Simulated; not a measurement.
## PIr2: do energies and stresses tell the same story?

Theory: DFT PBE, scalar-relativistic, plane waves, PAW.

Settings: cutoff 420 eV, Γ-centred mesh 14×14×14 on the computed 3-atom cell, Gaussian smearing of 0.10 eV; no spin polarisation.

Relaxed cell: Fm-3m, a = 5.586 Å, b = 5.586 Å, c = 5.586 Å, α = 90.00°, β = 90.00°, γ = 90.00°, 3 atoms in the primitive cell. Whether it is the stable form of this composition wasn't checked.

Energies at zero smearing and pressures from the stress tensor, at volumes with shape and atoms relaxed:
```json
{"V (Å³/atom)": "12.782", "E − E(first) (meV/atom)": "0.00", "P (GPa)": "48.47"}
{"V (Å³/atom)": "13.217", "E − E(first) (meV/atom)": "-110.08", "P (GPa)": "32.96"}
{"V (Å³/atom)": "13.653", "E − E(first) (meV/atom)": "-181.51", "P (GPa)": "19.97"}
{"V (Å³/atom)": "14.089", "E − E(first) (meV/atom)": "-220.57", "P (GPa)": "9.10"}
{"V (Å³/atom)": "14.525", "E − E(first) (meV/atom)": "-232.55", "P (GPa)": "0.00"}
{"V (Å³/atom)": "14.960", "E − E(first) (meV/atom)": "-221.86", "P (GPa)": "-7.60"}
{"V (Å³/atom)": "15.396", "E − E(first) (meV/atom)": "-192.25", "P (GPa)": "-13.94"}
{"V (Å³/atom)": "15.977", "E − E(first) (meV/atom)": "-128.74", "P (GPa)": "-20.77"}
```

Question: Check P = −dE/dV between neighbouring volumes, and get the bulk modulus from the pressures alone.

Answer: With 1 eV/Å³ = 160.2 GPa:
```tsv
middle V (Å³/atom)	−ΔE/ΔV (GPa)	mean P (GPa)
12.999	40.475	40.713
13.435	26.264	26.464
13.871	14.364	14.535
14.307	4.403	4.549
14.742	-3.930	-3.802
15.178	-10.886	-10.774
15.686	-17.516	-17.355
```

The two differ by 0.24 GPa at most. The mean of two end pressures misses the average over a step by about ΔV² P″/12, up to 0.23 GPa here; with that taken off 0.02 GPa remains. Around V = 14.525 Å³/atom, the two neighbours give B = −V ΔP/ΔV = 14.525 × 16.70 / 0.871 = 278.4 GPa, against B0 = 276.5 GPa from the Birch–Murnaghan fit of the energies.

Spin–orbit coupling is left out, which can shift energies with elements as heavy as these.

Wall time of the runs with 3 atoms in the input, where recorded: PBE single point (8 runs), 3.9 to 32 s each on one thread (processor not recorded); PBE cell relaxation, 9.8 s on 2 threads of Arm Neoverse V2. Each time covers all that its run computed. Some hosts were shared with other jobs. The program was a development build.
